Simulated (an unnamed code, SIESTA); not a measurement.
This is a calculation of Ti2CN for SIESTA 5.4.2. Atoms were shifted at random by some hundredths of an Å from the given cell, which wasn't relaxed again for these runs. The cell comes from a database or a generator and needn't be the stable form of this composition.

Contents of Ti2CN.fdf:

```
SystemName                      Ti2CN
SystemLabel                     Ti2CN
NumberOfSpecies                 3
NumberOfAtoms                   4
%block ChemicalSpeciesLabel
  1  22 Ti
  2   7 N
  3   6 C
%endblock ChemicalSpeciesLabel

LatticeConstant                 1.0 Ang
%block LatticeVectors
     1.5136240179     0.8738912342     4.9555283065
    -1.5136240179     0.8738912342     4.9555283065
     0.0000000000    -1.7477824684     4.9555283065
%endblock LatticeVectors
AtomicCoordinatesFormat         Fractional
%block AtomicCoordinatesAndAtomicSpecies
     0.2330600000     0.2746590000     0.2365690000  1  Ti
     0.7451450000     0.7359380000     0.7587450000  1  Ti
     0.5171490000     0.4885060000     0.4947810000  2  N
    -0.0069330000     0.0096830000     0.0102840000  3  C
%endblock AtomicCoordinatesAndAtomicSpecies

%block kgrid.MonkhorstPack
   10   0   0  0.0
    0  10   0  0.0
    0   0  10  0.0
%endblock kgrid.MonkhorstPack
XC.Functional                   GGA
XC.Authors                      PBEsol
PAO.BasisSize                   DZP
PAO.EnergyShift                 0.003 Ry
Mesh.Cutoff                     800 Ry
OccupationFunction              FD
ElectronicTemperature           0.05 eV
MaxSCFIterations                120
SCF.MustConverge                false
SCF.Mixer.Method                Pulay
SCF.Mixer.Weight                0.25
SCF.Mixer.History               8
SCF.DM.Tolerance                5.0e-05
SCF.H.Tolerance                 1.0e-03 eV
WriteForces                     true
Charge.Mulliken                 end
%block PAO.Basis
  Ti 5
  n=3 0 2
    3.151 0.000
  n=4 0 2
    8.703 0.000
  n=3 1 2
    3.568 0.000
  n=4 1 1
    8.703
  n=3 2 2
    6.267 0.000
%endblock PAO.Basis
```

Potentials or basis: PseudoDojo 0.4 standard (PBEsol files), converted to PSML, two zetas on semicore shells, DZP (energy shift 0.003 Ry; two zetas on semicore shells).

Launch:

```console
$ siesta Ti2CN.fdf > Ti2CN.out 2>&1
```

Q: What does the same run look like in the unnamed code? Potentials or basis there: all-electron LAPW, scalar-relativistic.

A: As run (cutoffs and basis follow the program's own potentials, and thresholds, step limits or extra output files can differ):

input.yaml

```yaml
crystal:
  lattice:
    - [1.5136240179, 0.8738912342, 4.9555283065]
    - [-1.5136240179, 0.8738912342, 4.9555283065]
    - [0.0, -1.7477824684, 4.9555283065]
  atoms:
    - { symbol: Ti, position: [0.23306, 0.274659, 0.236569] }
    - { symbol: Ti, position: [0.745145, 0.735938, 0.758745] }
    - { symbol: "N", position: [0.517149, 0.488506, 0.494781] }
    - { symbol: C, position: [-0.006933, 0.009683, 0.010284] }
kpoints:
  mp_grid: { grid: [10, 10, 10] }
scf:
  occupations: { method: fermi_dirac, width: 0.05 }
hamiltonian:
  xc: pbesol
  pseudopotentials: { kind: all_electron, lapw: { basis_error: 0.001 } }
output:
  forces: true
  stress: true
  eigenvalues: true
  populations: true
```

Potentials or basis: all-electron LAPW, scalar-relativistic.

Launch:

```sh
$ dft run input.yaml --threads 2 --pin off --max-ram 8192MiB --backend cpu --events-out ev --progress --plain --runs-dir out
```

Both were run:

|  | SIESTA | unnamed code |
| --- | --- | --- |
| Pressure | -2.9 GPa | -5.1 GPa |
| Largest force | 1.659 eV/Å | 1.632 eV/Å |

Where the unnamed code's input types no cutoff or centring, it takes its own default and a Γ-centred mesh.

Pressure is positive in compression.

Wall times with 4 atoms in the input: PBEsol single point in the unnamed code, 4.1 min on 2 threads of Arm Neoverse V2. The times give a sense of scale. The hosts were shared, so the times are rough. The unnamed code was a development build.
